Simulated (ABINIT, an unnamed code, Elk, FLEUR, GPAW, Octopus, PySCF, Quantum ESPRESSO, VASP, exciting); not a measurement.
ZnSe: programs and potentials compared

```
Se Zn
1.0
     0.00000    2.83380    2.83380
     2.83380    0.00000    2.83380
     2.83380    2.83380    0.00000
Se Zn
1 1
Direct
  0.75000 0.75000 0.75000
  0.00000 0.00000 0.00000
```

Alike in all runs: functional PBE; k mesh 8 × 8 × 8; occupations fermi-dirac, width 0.05 eV; no spin polarisation; no spin-orbit coupling. Pressure is positive in compression and, in plane waves, holds the error of the finite cutoff, which the unnamed code's Pulay term estimates and takes out.

```tsv
program and potentials	plane-wave cutoff (eV)	notes	band gap (eV)	pressure (GPa)
Quantum ESPRESSO, SSSP 1.3 efficiency PBE	748	13 valence electrons an atom on average	1.28	2.16
VASP, PBE PAW files Se, Zn, 520 eV	520	9 valence electrons an atom on average	1.29	2.34
exciting, all-electron LAPW+lo, shipped species files, valence relativity iora*	-	-	1.29	-
unnamed code, unnamed-code PAW (earlier soft set)	420	14 valence electrons an atom on average; Pulay term of +0.07 GPa included	1.28	2.11
FLEUR, all-electron, FLAPW	-	-	1.29	-
GPAW, GPAW PAW data sets (gpaw-data 1.2.1)	600	9 valence electrons an atom on average	1.30	2.09
Octopus, pseudodojo_pbe (PseudoDojo 0.5, PBE)	-	18 valence electrons an atom on average	1.29	-
PySCF, DZVP-MOLOPT-SR/GTH-PBE (potentials made for PBE)	-	atomic basis; 9 valence electrons an atom on average	1.30	-
ABINIT, JTH PAW PBE v2.0	599	9 valence electrons an atom on average	1.29	2.00
Elk, all-electron APW+lo, large basis	-	-	1.29	-
unnamed code, all-electron LAPW, scalar-relativistic	-	-	1.29	2.12
```

The band gap spans 1.28 (Quantum ESPRESSO, SSSP 1.3 efficiency PBE) to 1.30 eV (PySCF, DZVP-MOLOPT-SR/GTH-PBE (potentials made for PBE)), with all-electron results at 1.29. The pressure spans 2.00 (ABINIT, JTH PAW PBE v2.0) to 2.34 GPa (VASP, PBE PAW files Se, Zn, 520 eV), with all-electron results at 2.12. Spin-orbit coupling, left out here, moves the band edges of heavy atoms. Rows in atomic bases carry the error of their basis and grid, which can be large.

Differences between rows come from potentials, basis sets and numerical settings, since the functional is the same but for its coding. Runs on potential files found faulty are left out.

The programs agree closely on the gap, so its shortfall against the measured gap of ZnSe belongs to PBE, not to the potentials or basis sets. The semilocal functional lacks the derivative discontinuity. It also places the Zn 3d states too high, which strengthens their repulsion with the Se 4p states and pushes the valence band maximum up.

The pressure is positive in every row that gives one, so PBE would expand this cell, in line with its usual underbinding of semiconductors. Since the gap of ZnSe narrows as the lattice expands, relaxing the volume within PBE would probably widen the disagreement with experiment.

Pressure separates the data sets more clearly than the gap does, but not by valence count: the rows with 9 electrons an atom include both extremes, 2.00 and 2.34 GPa. Treating more semicore states as valence therefore doesn't by itself account for the spread. Close agreement at this one volume does not establish equal agreement on the equilibrium lattice constant or bulk modulus.

Timing (inputs of 2 atoms): PBE single point in the unnamed code (2 runs), 1.7 to 15 s each on one thread. Each time covers all that its run computed. The hosts were shared, so the times are rough. The unnamed code was a development build. Quantum ESPRESSO was version 7.5.
